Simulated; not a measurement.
TiPt: energy less free atoms and pressure against volume scale

All results are calculated. Periodic Kohn-Sham DFT of a crystal at fixed atoms, scaled to volume_scale times the given cell; pressure positive in compression, energy less spherical unpolarised free atoms, largest_vzz the field gradient of largest size among the nuclei.

The cell before it is scaled or strained (space group Pm-3m, No. 221):
```
CELL_PARAMETERS angstrom
3.19200 0.00000 0.00000
0.00000 3.19200 0.00000
0.00000 0.00000 3.19200
ATOMIC_POSITIONS crystal
Ti 0.50000 0.50000 0.50000
Pt 0.00000 0.00000 0.00000
```

Settings of every row: method all-electron LAPW; functional PBEsol; relativity scalar; k mesh 10x10x10; filling fermi-dirac; smearing width 0.05 eV; basis error target 0.5 meV/atom; nucleus gaussian.

Atom start moment: 0 on all atoms.

Limits: no spin-orbit coupling on heavy atoms.

| row | volume scale | V (Å³/atom) | energy less free atoms (eV/atom) | pressure (GPa) |
| --- | --- | --- | --- | --- |
| 1 | 0.94 | 15.286 | ? | ? |
| 2 | 0.96 | 15.611 | -7.8825 | -1.476 |
| 3 | 0.98 | 15.936 | -7.8755 | -5.34 |
| 4 | 0.99 | 16.099 | -7.8692 | -7.11 |
| 5 | 1 | 16.261 | -7.8611 | -8.78 |
| 6 | 1.01 | 16.424 | -7.8514 | -10.354 |
| 7 | 1.02 | 16.587 | -7.8401 | -11.84 |
| 8 | 1.04 | 16.912 | -7.8133 | -14.557 |
| 9 | 1.06 | 17.237 | -7.7812 | -16.969 |

Question: what energy less free atoms and pressure should row 1 give?

Worked fit of energy less free atoms. Take u = (V_r/V)^(2/3) − 1 with V_r = 16.343 Å³ an atom, which is twice the finite (Eulerian) strain; such expansions in the strain, on which the Birch-Murnaghan equation of state is built, carry the rest volume and the bulk modulus. The shown rows have u = 0.03102, 0.01695, 0.01008, 0.00336, -0.00329, -0.00983, -0.02256, -0.03488. Least squares give energy less free atoms = −7.85644 − 1.461 × u + 19.974 × u² eV/atom; a straight line predicts inner rows, each left out in turn, worse (root mean square 0.0065 against 4.8e-05 eV/atom). The rows lie off it by 0.0000, 0.0000, -0.0001, 0.0000, 0.0000, 0.0000, 0.0000, 0.0000. The withheld row has u = 0.04558, so the fit gives −7.85644 − 1.461 × (0.04558) + 19.974 × (0.04558)² = -7.8815 eV/atom.

The calculation gave -7.8812 eV/atom. The fit lies 0.0003 eV/atom (0.3 % of the column's range) below it; its largest miss of a shown row is 0.0001 eV/atom. This row lies beyond the range of the fit.

Worked fit of pressure. Take u = (V_r/V)^(2/3) − 1 with V_r = 16.343 Å³ an atom, which is twice the finite (Eulerian) strain; such expansions in the strain, on which the Birch-Murnaghan equation of state is built, carry the rest volume and the bulk modulus. The shown rows have u = 0.03102, 0.01695, 0.01008, 0.00336, -0.00329, -0.00983, -0.02256, -0.03488. Least squares give pressure = −9.5815 + 237.218 × u + 754.26 × u² + 723 × u³ GPa; a parabola predicts inner rows, each left out in turn, worse (root mean square 0.0071 against 0.003 GPa). The rows lie off it by 0.000, 0.000, 0.003, -0.004, 0.000, 0.001, 0.001, 0.000. The withheld row has u = 0.04558, so the fit gives −9.5815 + 237.218 × (0.04558) + 754.26 × (0.04558)² + 723 × (0.04558)³ = 2.866 GPa.

The calculation gave 2.856 GPa. The fit lies 0.010 GPa (0.05 % of the column's range) above it; its largest miss of a shown row is 0.004 GPa. This row lies beyond the range of the fit.

Timing: 9 timed runs behind this (inputs of 2 atoms) took 23 to 34 s of wall time each (median 24 s), on one thread of Arm Neoverse V2. Launch command: `dft run input.yaml --threads 1 --pin off --max-ram 3072MiB --backend cpu --events-out ev --progress --plain --runs-dir out`. The hosts were shared with other jobs. The program was a development build.
